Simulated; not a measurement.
# Mn3O4: checking an input

Mn3O4 is taken as a measured crystal structure (space group I4_1/amd), 14 atoms in the cell. Source: COD entry 1514121, which need not be the ambient phase.

Method: DFT, r2SCAN, PAW, plane waves, scalar-relativistic.

```yaml
crystal:
  lattice:
    - [-2.8787, 2.8787, 4.71195]
    - [2.8787, -2.8787, 4.71195]
    - [2.8787, 2.8787, -4.71195]
  atoms:
    - { symbol: Mn, position: [0.0, 0.0, 0.0], spin: 4.5 }
    - { symbol: Mn, position: [0.75, 0.25, 0.5], spin: 4.5 }
    - { symbol: Mn, position: [0.875, 0.625, 0.25], spin: 4.5 }
    - { symbol: Mn, position: [0.375, 0.625, 0.25], spin: 4.5 }
    - { symbol: Mn, position: [0.375, 0.625, 0.75], spin: 4.5 }
    - { symbol: Mn, position: [0.375, 0.125, 0.75], spin: 4.5 }
    - { symbol: O, position: [0.6069, 0.384, 0.2229] }
    - { symbol: O, position: [0.134, 0.4111, 0.2771] }
    - { symbol: O, position: [0.1611, 0.384, 0.7771] }
    - { symbol: O, position: [0.134, 0.8569, 0.7229] }
    - { symbol: O, position: [0.1431, 0.866, 0.2771] }
    - { symbol: O, position: [0.616, 0.3931, 0.7771] }
    - { symbol: O, position: [0.5889, 0.866, 0.7229] }
    - { symbol: O, position: [0.616, 0.8389, 0.2229] }
magnetization:
  spin_polarized: true
hamiltonian:
  xc: r2scan
  pseudopotentials: { kind: paw }
basis:
  ecutwfc: 500
kpoints:
  mp_grid: { grid: [3, 3, 4] }
scf:
  occupations: { method: gaussian, width: 0.05 }
  lower_state_search: "off"
  algorithm: density_mixing
  max_iter: 100
  mixing: { algorithm: anderson, ndim: 8, beta: 1.2 }
output:
  forces: true
  stress: true
```

A semilocal functional without U tends to delocalise d and f electrons, and can give a metal where the real compound is an insulator. Gaps of semilocal functionals run low against measured ones. Only one magnetic start was run, with no search, so the state need not be the lowest.

The run was started with:
```sh
dft run input.yaml --threads 2 --pin off --max-ram 5120MiB --backend cpu --events-out ev --progress --plain --runs-dir out
```

Machine: 2 threads of Arm Neoverse V2, with other jobs on the host.

Question: Does the program run this input?

Answer: No, it refuses it: invalid value for `scf.mixing.beta`: must be finite and in (0, 1]; got 1.2

Question: What has to change?

Answer: The setting at fault is “Anderson, β 1.2, history 8”: with the default settings (Broyden mixing, preconditioner Resta) the same cell converges in 15 iterations, ferromagnetic, site moments Mn1 3.98, Mn2 3.98, Mn3 3.36, Mn4 3.36, Mn5 3.36, Mn6 3.36 μB, total 26.00 μB per cell, a gap of 0.69 eV on the k-mesh. Changes that cure it: β lowered to 0.3 (15 iterations).
